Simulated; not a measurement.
# Relaxation of ScCuO2

The start is ScCuO2, a database structure at a slightly changed volume. Where does it settle when we relax cell and atoms, and what is it like there?

All numbers below are computed with an electronic-structure code (DFT, r2SCAN, no spin polarisation, plane waves, PAW).

## (1) The structure

It takes space group P6_3/mmc (No. 194, hexagonal). The conventional cell has a = 3.212 Å, b = 3.212 Å, c = 11.392 Å, α = 90.00°, β = 90.00°, γ = 120.00°. Around Cu (site symmetry -6m2) lie 2 O at 1.83 Å. Sc (site symmetry -3m) is surrounded by 6 O at 2.12 Å. O (site symmetry 3m) has 1 Cu at 1.83 Å and 3 Sc at 2.12 Å as nearest neighbours.

As a file:

```xyz
8
Lattice="3.2121 0.0000 0.0000 -1.6060 2.7818 0.0000 0.0000 0.0000 11.3917" Properties=species:S:1:pos:R:3 pbc="T T T"
Cu   -0.0002    1.8546    2.8479
Cu    1.6059    0.9272    8.5438
Sc    0.0000    0.0000    0.0000
Sc    0.0000    0.0000    5.6959
O    -0.0002    1.8546    1.0190
O     1.6059    0.9272    6.7149
O    -0.0002    1.8546    4.6769
O     1.6060    0.9274   10.3728
```

It starts from an earlier solution of the starting cell (checkpoint.read).

## (2) The walk to rest

The input, input.yaml:

```yaml
crystal:
  lattice:
    - [3.21209762, 0.0, 0.0]
    - [-1.60604881, 2.78175404, 0.0]
    - [0.0, 0.0, 11.39174157]
  atoms:
    - { symbol: Cu, position: [0.3333, 0.6667, 0.25] }
    - { symbol: Cu, position: [0.6666, 0.3333, 0.75] }
    - { symbol: Sc, position: [0.0, 0.0, 0.0] }
    - { symbol: Sc, position: [0.0, 0.0, 0.5] }
    - { symbol: O, position: [0.3333, 0.6667, 0.08945] }
    - { symbol: O, position: [0.6666, 0.3333, 0.58945] }
    - { symbol: O, position: [0.3333, 0.6667, 0.41055] }
    - { symbol: O, position: [0.6667, 0.3334, 0.91055] }
  symmetry: { tolerance: 0.0003 }
kpoints:
  mp_grid: { grid: [9, 9, 3], shift: [0, 0, 0] }
magnetization:
  spin_polarized: false
scf:
  occupations: { method: fermi_dirac, width: 0.0444 }
  lower_state_search: "off"
hamiltonian:
  pseudopotentials: { kind: paw }
  xc: r2scan
basis:
  ecutwfc: 500
  fft_grid_basis: typed
relax:
  max_steps: 60
  cell: { p_target: 0.0 }
  f_tol: 0.03
output:
  forces: true
  stress: true
  eigenvalues: true
  bader: true
  populations: true
  elf: true
  write_potential: true
  volumetric_format: npy
  dos:
    e_range: [-12, 8]
    de: 0.05
    projected: { site_lists: { Cu: [Cu], O: [O], Sc: [Sc] } }
  write_density: true
checkpoint:
  read: saved_state
```

On the command line:

```
$ dft run input.yaml --threads 2 --pin off --max-ram 3584MiB --backend cpu --events-out ev --progress --plain --runs-dir out
```

Standard output, shortened:

```text
Warning: the atoms were moved onto the symmetric positions of the space group found under crystal.symmetry.tolerance 3.0e-4 (fractional; no operation is sought that the atoms, as they stand in a round, miss by more than twice it, and no atom is moved by as much as it), and the run uses [...]
Warning: RAYON_NUM_THREADS=2 ignored (pool sized by the plan → 2); use --threads N
[...]
Pseudopotentials: kind: paw
Pseudopotential: Cu, paw, valence charge 19, recommended cutoff 500 eV (meta_gga), Cu.paw
Pseudopotential: Sc, paw, valence charge 11, recommended cutoff 500 eV (meta_gga), Sc.paw
Pseudopotential: O, paw, valence charge 6, recommended cutoff 500 eV (meta_gga), O.paw
Functional definition: r2SCAN
[...]
Crystal: 8 atoms, lattice volume = 101.788 Å³
Basis set: ecut = 500 eV, 2555 PW (Γ), exchange–correlation on 96×96×360 points (64 copies of the dense FFT grid, shifted against one another)
Bands: 51, of which v1, the nominal top of the filled ones, is band 42 counted from 1 (41 counted from 0)
Symmetry: 24 space group operations
Space group: P63/mmc (ITA 194), of the structure as read, at distance tolerance 1.4e-3 Å
k-points: 24 of 243
[...]
SCF iter   1: F=-19828.361393 eV  HF=-19828.355565 eV  |F-HF|=5.83e-3  |Δ(HF+E_count)|=         —  Δρ=9.26e-4  dr2=2.34e-4  dr2_τ=2.57e-3  ethr=3.04e-7  ⟨swp⟩=3.4  Hψ=7255  notcnv=0
[...]
relax step   1: F+E_penalty+E_count = -19828.36168472 eV  Δ(F+E_penalty+E_count) = +0.000e0 eV  max|allowed force component| = 9.655e-2 eV/Å  Δτ_max = 0.0000 Å  P = -0.345 GPa  Ω = 101.788 Å³  (6 SCF iters, dr2 threshold 1.00e-7 eV, accepted)
[...]
relax step   2: F+E_penalty+E_count = -19828.36288810 eV  Δ(F+E_penalty+E_count) = -1.203e-3 eV  max|allowed force component| = 8.469e-2 eV/Å  Δτ_max = 0.0013 Å  P = -0.251 GPa  Ω = 101.826 Å³  energy of the carried Pulay correction = -2.598e-5 eV  (5 SCF iters, dr2 threshold 8.00e-7 eV, accepted)
[...]
SCF iter   5: F=-19828.363732 eV  HF=-19828.363732 eV  |F-HF|=1.01e-7  |Δ(HF+E_count)|=   3.50e-7  Δρ=2.16e-5  dr2=2.39e-7  dr2_τ=2.53e-8  ethr=9.52e-10  ⟨swp⟩=9.2  Hψ=8423  notcnv=0
[...]
```

## (3) More of the same log

The log, continued:

```text
  Residual-converged pass: ⟨swp⟩=1.0  Hψ=1320  notcnv=0  max |occ|·‖R‖ = 7.1e-9 eV (tolerance 1.0e-8 eV)  dr2=2.39e-7  dr2_τ=2.53e-8  dr2_onsite=9.20e-8  max |Δocc| = 4.0e-24
relax step   3: F+E_penalty+E_count = -19828.36373224 eV  Δ(F+E_penalty+E_count) = -8.441e-4 eV  max|allowed force component| = 1.204e-2 eV/Å  Δτ_max = 0.0028 Å  P = +0.052 GPa  Ω = 101.650 Å³  energy of the carried Pulay correction = +9.610e-5 eV  (5 SCF iters, dr2 threshold 8.00e-7 eV, accepted)
Crystal: 8 atoms, lattice volume = 101.689 Å³
iter 1 solved again at ethr=1.26e-8 eV; its pass at ethr=3.10e-3 eV (dr2=1.06e-5 eV) is discarded
SCF iter   1: F=-19828.363715 eV  HF=-19828.363710 eV  |F-HF|=5.30e-6  |Δ(HF+E_count)|=         —  Δρ=1.23e-4  dr2=8.87e-6  dr2_τ=4.87e-5  ethr=1.26e-8  ⟨swp⟩=2.1  Hψ=4925  notcnv=0
preconditioner: auto → Resta (q_TF=auto, 2.643 Å⁻¹)  ε∞=5.4  [insulator: Δε(μ)=2.632 eV  Ē_g=14.001 eV  σ=0.044 eV  W_gap=1.00  n_scr=38 (ndim 8)  ℏωp=29.5 eV  f_vac=0.017  D(μ)=0.00/eV (n_scr^D=0)  ε∞_Penn≈5.4]
SCF iter   2: F=-19828.363717 eV  HF=-19828.363723 eV  |F-HF|=5.81e-6  |Δ(HF+E_count)|=   1.29e-5  Δρ=7.97e-5  dr2=3.24e-6  dr2_τ=6.51e-8  ethr=1.06e-8  ⟨swp⟩=2.0  Hψ=2232  notcnv=0
SCF iter   3: F=-19828.363721 eV  HF=-19828.363722 eV  |F-HF|=4.68e-7  |Δ(HF+E_count)|=   1.19e-6  Δρ=2.73e-5  dr2=6.44e-7  dr2_τ=1.55e-8  ethr=3.86e-9  ⟨swp⟩=2.0  Hψ=2232  notcnv=0
SCF iter   4: F=-19828.363722 eV  HF=-19828.363722 eV  |F-HF|=2.75e-8  |Δ(HF+E_count)|=   1.04e-7  Δρ=7.42e-6  dr2=4.99e-8  dr2_τ=2.14e-9  ethr=7.67e-10  ⟨swp⟩=2.1  Hψ=1678  notcnv=0
SCF iter   5: F=-19828.363722 eV  HF=-19828.363722 eV  |F-HF|=8.51e-10  |Δ(HF+E_count)|=   2.15e-9  Δρ=3.14e-6  dr2=6.07e-9  dr2_τ=7.72e-10  ethr=2.53e-11  ⟨swp⟩=7.0  Hψ=6502  notcnv=0
SCF 4 converged in 5 iterations: F = -19828.363722 eV  dr2 = 6.07e-9
relax step   4: F+E_penalty+E_count = -19828.36372163 eV  Δ(F+E_penalty+E_count) = +1.061e-5 eV  max|allowed force component| = 2.174e-4 eV/Å  Δτ_max = 0.0005 Å  P = -0.001 GPa  Ω = 101.689 Å³  energy of the carried Pulay correction = +6.925e-5 eV  (5 SCF iters, dr2 threshold 2.12e-8 eV, accepted)
Initial wavefunctions: pseudopotential atomic-orbital guess (no wavefunctions were taken with the density)
iter 1 solved again at ethr=4.29e-8 eV; its pass at ethr=3.10e-3 eV (dr2=3.61e-5 eV) is discarded
SCF iter   1: F=-19828.363641 eV  HF=-19828.363565 eV  |F-HF|=7.60e-5  |Δ(HF+E_count)|=         —  Δρ=9.18e-5  dr2=1.70e-7  dr2_τ=8.14e-8  ethr=4.29e-8  ⟨swp⟩=3.1  Hψ=7350  notcnv=0
preconditioner: auto → Resta (q_TF=auto, 2.643 Å⁻¹)  ε∞=5.4  [insulator: Δε(μ)=2.630 eV  Ē_g=14.001 eV  σ=0.044 eV  W_gap=1.00  n_scr=38 (ndim 8)  ℏωp=29.5 eV  f_vac=0.017  D(μ)=0.00/eV (n_scr^D=0)  ε∞_Penn≈5.4]
SCF iter   2: F=-19828.363643 eV  HF=-19828.363627 eV  |F-HF|=1.69e-5  |Δ(HF+E_count)|=   6.20e-5  Δρ=4.68e-5  dr2=5.97e-8  dr2_τ=1.03e-6  ethr=2.02e-10  ⟨swp⟩=2.0  Hψ=2035  notcnv=0
SCF iter   3: F=-19828.363643 eV  HF=-19828.363643 eV  |F-HF|=5.07e-7  |Δ(HF+E_count)|=   1.64e-5  Δρ=1.35e-5  dr2=6.51e-8  dr2_τ=3.57e-8  ethr=7.10e-11  ⟨swp⟩=2.0  Hψ=2232  notcnv=0
SCF iter   4: F=-19828.363644 eV  HF=-19828.363644 eV  |F-HF|=1.43e-9  |Δ(HF+E_count)|=   5.89e-7  Δρ=1.44e-6  dr2=1.48e-9  dr2_τ=8.02e-11  ethr=7.10e-11  ⟨swp⟩=2.0  Hψ=1752  notcnv=0
SCF iter   5: F=-19828.363644 eV  HF=-19828.363644 eV  |F-HF|=2.22e-10  |Δ(HF+E_count)|=   1.99e-9  Δρ=5.67e-7  dr2=2.24e-10  dr2_τ=4.11e-11  ethr=1.77e-12  ⟨swp⟩=2.0  Hψ=1741  notcnv=0
SCF iter   6: F=-19828.363644 eV  HF=-19828.363644 eV  |F-HF|=2.44e-10  |Δ(HF+E_count)|=  6.18e-11  Δρ=3.23e-7  dr2=4.90e-11  dr2_τ=1.23e-11  ethr=1.00e-12  ⟨swp⟩=5.8  Hψ=5045  notcnv=0
SCF 5 converged in 6 iterations: F = -19828.363644 eV  dr2 = 4.90e-11
relax step   5: F+E_penalty+E_count = -19828.36364356 eV  Δ(F+E_penalty+E_count) = +7.807e-5 eV  max|allowed force component| = 1.790e-4 eV/Å  Δτ_max = 0.0000 Å  P = -0.001 GPa  Ω = 101.689 Å³  stress off target by 8.43e-3 GPa  SCF on the basis re-selected at this cell (its energy is not comparable with the rows above)  (6 SCF iters)
basis re-selected at this cell: Δ(F+E_penalty+E_count) = +7.807e-5 eV, ΔP = +0.000 GPa vs the last step (what re-selecting the basis moved, of the pressure what is left beyond the Pulay correction that the steps carried, after the strain that the cell walked since its last selection, with what the two solves' SCF thresholds leave and, on support functions, any second-order correction that the steps lacked; it is no measure of the basis error at this ecutwfc). This SCF's stress stands 8.43e-3 GPa from its target on what of the cell is left free (relax.cell.stress_tol is 5.00e-2 GPa) and its largest allowed force component is 1.79e-4 eV/Å (relax.f_tol is 3.00e-2 eV/Å): within both
SCF converged after 6 iterations
Free energy (F): -19828.363644 eV
Harris-Foulkes:  -19828.363644 eV  (|F-HF|=2.44e-10)
Internal energy: -19828.363644 eV  (E = F + TS)
E sigma→0 (E₀):  -19828.363644 eV
Fermi energy:    10.751545 eV
--- Per-component energies (eV) ---
  E_band       = -1346.245825
  E_kinetic    = 1832.746678
  E_local      = -13215.621551  (includes V_loc(G=0)·N_el)
  E_nonlocal   = 1145.837153
  E_hartree    = 5584.009434
  E_xc         = -663.815232
  E_vxc        = -957.848865  (∫ρ·V_xc dr)
  E_paw        = -5929.837082  (= ΣΔE_a)
  E_vpaw       = -1382.859212  (= ΣTr[D̂ρ^β])
  E_aug_tail   = 0.004169  (compensation charges beyond the density's cutoff)
  E_vtau       = 63.477596  (kinetic-family band-sum trace: ∫τ·v_τ [+ j·A + Jᵃ·Aᵃ] dr)
  E_ewald      = -8580.480248
  E_core_change = -1.206963  (= ΣΔE_core)
  E_smearing   = -0.000000  (= −TS)
  E_closure    = 0.000000  (closes the sum)
  Σ components = -19828.363644   (vs F -19828.363644, Δ=0.00e0)
--- Forces (eV/Å), atoms counted from 1 ---
  atom   1  Cu     0.00000000    -0.00000000     0.00000000
  atom   2  Cu    -0.00000000     0.00000000    -0.00000000
  atom   3  Sc     0.00000000     0.00000000     0.00000000
  atom   4  Sc     0.00000000    -0.00000000     0.00000000
  atom   5  O      0.00000000    -0.00000000     0.00017904
  atom   6  O     -0.00000000     0.00000000     0.00017904
  atom   7  O      0.00000000    -0.00000000    -0.00017904
  atom   8  O      0.00000000     0.00000000    -0.00017904
  max |Σ_I F_I| component: 1.16e-18 eV/Å
--- Stress (GPa, compression-positive) ---
       -0.004970       0.000000       0.000000
        0.000000      -0.004970       0.000000
        0.000000       0.000000       0.008434
  P = ⅓ Tr σ = -0.0005 GPa (-0.005 kbar)
--- Band table (eV; the first three rows and the last of 24) ---
  k-point 0: bands = ["-105.6271", "-105.6271", "-61.6375", "-61.6375", "-61.3890", "-61.3890", "-61.3890", "-61.3890", "-41.4234", "-41.4233", "-19.2518", "-19.2490", "-18.8600", "-18.8600", "-18.8600", "-18.8600", "-10.5079", "-10.3341", "-9.4369", "-9.2171", "2.5649", "3.8269", "4.2953", "4.6568", "4.6568", "4.9026", "4.9026", "6.0185", "6.2610", "6.2610", "6.5870", "6.6609", "7.0017", "7.0017", "8.0119", "8.0119", "8.0162", "8.0162", "8.3867", "8.3867", "9.0210", "9.0210", "12.2589", "13.0798", "13.0798", "13.0928", "13.0928", "13.5905", "13.7243", "13.9983", "15.8541"]
  k-point 1: bands = ["-105.6271", "-105.6271", "-61.6375", "-61.6375", "-61.3890", "-61.3890", "-61.3890", "-61.3890", "-41.4234", "-41.4234", "-19.2511", "-19.2497", "-18.8600", "-18.8600", "-18.8600", "-18.8600", "-10.4702", "-10.3844", "-9.3753", "-9.2664", "2.7483", "3.2587", "4.7076", "4.7076", "4.8280", "4.8280", "4.9638", "5.7014", "6.4309", "6.4309", "6.6096", "6.6448", "6.7885", "6.7885", "8.0130", "8.0130", "8.0151", "8.0151", "8.5829", "8.5829", "8.8898", "8.8898", "12.5733", "13.0835", "13.0835", "13.0900", "13.0900", "13.2757", "13.6853", "13.8884", "16.1311"]
  k-point 2: bands = ["-105.6270", "-105.6270", "-61.6374", "-61.6374", "-61.3895", "-61.3895", "-61.3891", "-61.3891", "-41.4162", "-41.4162", "-19.2306", "-19.2281", "-18.9412", "-18.9409", "-18.8725", "-18.8725", "-10.3872", "-10.2120", "-9.4879", "-9.2730", "2.6980", "3.9243", "3.9513", "4.4663", "4.7198", "4.9778", "5.3331", "5.9582", "6.1788", "6.2277", "6.2403", "6.8567", "6.8758", "7.1320", "7.9919", "7.9950", "8.0640", "8.0659", "8.4016", "8.4117", "8.9148", "8.9723", "12.4168", "12.8949", "13.0561", "13.2476", "13.2686", "13.6412", "13.6602", "13.9861", "15.7499"]
  k-point 23: bands = ["-105.6268", "-105.6268", "-61.6371", "-61.6371", "-61.3918", "-61.3918", "-61.3918", "-61.3918", "-41.3537", "-41.3537", "-19.2877", "-19.2877", "-19.2867", "-19.2867", "-19.0400", "-19.0400", "-9.6477", "-9.6477", "-9.4636", "-9.4636", "3.8145", "3.8145", "4.4832", "4.4832", "4.6431", "4.7418", "4.7418", "4.7723", "5.5481", "5.5481", "5.7136", "5.9588", "8.0686", "8.0930", "8.0930", "8.0938", "8.4746", "8.4746", "8.6327", "8.8227", "9.3988", "9.3988", "12.6696", "12.9412", "13.7640", "13.7640", "13.8292", "13.8292", "14.7354", "14.7354", "15.1280"]
--- Relaxed structure (4 steps of the walk, 4 accepted, 1 SCFs on fresh bases) ---
  F+E_penalty+E_count = -19828.36364356 eV   max|allowed force component| = 1.790e-4 eV/Å   (the final SCF, on the basis selected at the relaxed cell)
  cell:  # Å, volume = 101.6889 Å³
    - [3.2163133321540065, 1.589928587930832e-33, 1.0364899041111589e-33]
    - [-1.6081566660770032, 2.7854090521759467, 1.722337191433983e-35]
    - [1.2481507099280092e-33, 2.1928294825401884e-33, 11.350790686310935]
  atoms:
    - { symbol: Cu, position: [0.33333333333333337, 0.6666666666666666, 0.25] }
    - { symbol: Cu, position: [0.6666666666666669, 0.3333333333333334, 0.75] }
    - { symbol: Sc, position: [2.6020852139652113e-17, 5.204170427930421e-18, -1.3086480043521291e-20] }
    - { symbol: Sc, position: [2.6020852139652113e-17, 5.2041704279304205e-18, 0.5] }
    - { symbol: O, position: [0.33333333333333337, 0.6666666666666666, 0.08954146170006186] }
    - { symbol: O, position: [0.6666666666666669, 0.3333333333333334, 0.5895414617000619] }
    - { symbol: O, position: [0.33333333333333337, 0.6666666666666666, 0.41045853829993817] }
    - { symbol: O, position: [0.6666666666666669, 0.3333333333333334, 0.9104585382999383] }
--- Löwdin populations: 8 sites ---
  site symbol       q [e]
     0     Cu     18.3855
     1     Cu     18.3855
     2     Sc      9.7908
     3     Sc      9.7908
     4      O      6.8425
     5      O      6.8425
     6      O      6.8425
     7      O      6.8425
  spilling = 0.003299 (of n_electrons = 84.000000)
--- Bader charges: 8 sites ---
  site symbol  charge [e]  shift [e]
     0     Cu      0.5826     0.0055
     1     Cu      0.5827     0.0055
     2     Sc      2.0948     0.0008
     3     Sc      2.0948     0.0008
     4      O     -1.3387     0.0032
     5      O     -1.3387     0.0032
     6      O     -1.3387     0.0032
     7      O     -1.3387     0.0032
  estimated error of the sums over rays = 3.5e-4 e
```

Wall time 85 s (2 threads of Arm Neoverse V1, shared host); peak memory 0.7 GiB.

The steps of the relaxation:

| step | energy from step 1 (eV/cell) | largest force component (eV/Å) | pressure (GPa) | volume (Å³) |
| --- | --- | --- | --- | --- |
| 1 | 0.0000 | 0.0965 | -0.35 | 101.79 |
| 2 | -0.0012 | 0.0847 | -0.25 | 101.83 |
| 3 | -0.0020 | 0.0120 | 0.05 | 101.65 |
| 4 | -0.0020 | 0.0002 | 0.00 | 101.69 |
| 5 | -0.0020 | 0.0002 | 0.00 | 101.69 |

Step 1 is the start. Step 5 repeats the geometry before on a plane-wave basis chosen anew for that cell, so the energy can jump there without any move; the table keeps such jumps.

| input's cell | before | after | change |
| --- | --- | --- | --- |
| a (Å) | 3.212 | 3.216 | +0.1 % |
| b (Å) | 3.212 | 3.216 | +0.1 % |
| c (Å) | 11.392 | 11.351 | -0.4 % |
| volume (Å³/atom) | 12.72 | 12.71 | -0.1 % |

## (4) States by energy

Counts of states in windows (eV from the Fermi level; tetrahedra), total and projected:

| from | to | total | Cu d | O p | Sc d |
| --- | --- | --- | --- | --- | --- |
| -9.0 | -8.0 | 0.02 | 0.00 | 0.01 | 0.00 |
| -8.0 | -7.0 | 3.64 | 0.41 | 2.50 | 0.39 |
| -7.0 | -6.0 | 5.42 | 0.46 | 4.07 | 0.57 |
| -6.0 | -5.0 | 8.41 | 0.90 | 6.32 | 0.90 |
| -5.0 | -4.0 | 6.46 | 0.81 | 5.19 | 0.22 |
| -4.0 | -3.0 | 2.71 | 2.05 | 0.27 | 0.04 |
| -3.0 | -2.0 | 13.15 | 11.55 | 1.07 | 0.24 |
| -2.0 | -1.0 | 4.18 | 3.02 | 0.73 | 0.09 |
| -1.0 | 0.0 | 0.00 | 0.00 | 0.00 | 0.00 |
| 0.0 | 1.0 | 0.00 | 0.00 | 0.00 | 0.00 |
| 1.0 | 2.0 | 2.75 | 0.19 | 0.21 | 1.40 |
| 2.0 | 3.0 | 7.20 | 0.27 | 0.71 | 4.88 |

On the mesh the valence top lies at -1.35 eV and the conduction bottom at 1.28 eV on this scale.

## (5) Atomic charges

Gathered by element (positive charge: electrons given up): Löwdin charges also hold the electrons that the projection spills.

```
element  atoms  Bader charge (e)  Bader volume (Å³)  Löwdin charge (e)
     Cu      2             +0.58               16.3              +0.61
     Sc      2             +2.09                8.4              +1.21
      O      4             -1.34               13.1              -0.84
```

The Löwdin projection spills 0.3 % of the electrons and depends on the orbitals chosen; where it disagrees with Bader's partition, neither is an observable.

## (6) Real-space fields

Maps in the plane spanned by a and b at height 0.250 along c (axes of the input's cell), one cell: a runs left to right (10 points from zero), b bottom to top (10 points), 120° apart. These are the smooth PAW fields, not the true ones near the nuclei.

Valence density. Values in e/Å³, 10 rows by 10 columns:
```
 0.07  0.12  0.28  0.96  2.49  2.49  0.97  0.28  0.12  0.07
 0.11  0.28  1.51  8.81 19.70  8.82  1.51  0.28  0.11  0.07
 0.20  0.96  8.81 50.20 50.20  8.82  0.97  0.20  0.09  0.09
 0.35  2.49 19.70 50.20 19.80  2.49  0.35  0.12  0.08  0.12
 0.46  2.49  8.82  8.82  2.49  0.46  0.14  0.07  0.07  0.14
 0.35  0.97  1.51  0.97  0.35  0.14  0.07  0.06  0.07  0.14
 0.20  0.28  0.28  0.20  0.12  0.07  0.06  0.06  0.07  0.12
 0.11  0.12  0.11  0.09  0.08  0.07  0.07  0.07  0.08  0.09
 0.07  0.07  0.07  0.09  0.12  0.14  0.14  0.12  0.09  0.07
 0.06  0.07  0.11  0.20  0.35  0.46  0.35  0.20  0.11  0.07
```

ELF. Values, 10 rows by 10 columns:
```
0.12 0.18 0.19 0.21 0.24 0.24 0.21 0.19 0.18 0.12
0.17 0.19 0.22 0.36 0.56 0.36 0.22 0.19 0.17 0.11
0.18 0.21 0.36 0.86 0.86 0.36 0.21 0.18 0.13 0.13
0.19 0.24 0.56 0.86 0.56 0.24 0.19 0.16 0.10 0.16
0.20 0.24 0.36 0.36 0.24 0.20 0.18 0.11 0.11 0.18
0.19 0.21 0.22 0.21 0.19 0.18 0.12 0.09 0.12 0.18
0.18 0.19 0.19 0.18 0.16 0.11 0.09 0.09 0.11 0.16
0.17 0.18 0.17 0.13 0.10 0.11 0.12 0.11 0.10 0.13
0.12 0.12 0.11 0.13 0.16 0.18 0.18 0.16 0.13 0.11
0.11 0.12 0.17 0.18 0.19 0.20 0.19 0.18 0.17 0.12
```

Atoms within 0.2 Å of the plane, in fractions of a and b: Cu at (0.33, 0.67).

Scans along the contacts give these minima of the density:

```
contact  length (Å)  minimum at (fraction)  density (e/Å³)  ELF
 Cu1–O5       1.821   deep in a PAW sphere               –    –
```

## (7) Results

| quantity | value |
| --- | --- |
| moves | 3 |
| energy gained | 0.3 meV/atom |
| largest move | 0.00 Å |
| space group (0.01 Å), before / after | P6_3/mmc / P6_3/mmc |
| cell | a = 3.216 Å, b = 3.216 Å, c = 11.351 Å, α = 90.00°, β = 90.00°, γ = 120.00° |
| volume | 12.71 Å³/atom (-0.1 %) |
| pressure at the end | 0.00 GPa |
| gap (mesh) | 2.63 eV, indirect |
| least direct gap | 2.72 eV |
| Bader charges | Cu +0.58, Sc +2.09, O -1.34 e |

What this shows: The volume shrank by 0.1 %, and the atoms end where they began within the cell. The run held to 24 symmetry operations, so a lower structure without them is not ruled out. The levels show a gap of 2.63 eV, with the least direct gap at 2.72 eV; within 0.7 eV of the edges the states project mainly on Cu d (72 %) and O p (17 %) below and Sc d (51 %) and Cu s (15 %) above. A semilocal functional usually gives too small a gap. By Bader's partition Sc gives up most (+2.09 e) and O takes most (-1.34 e).
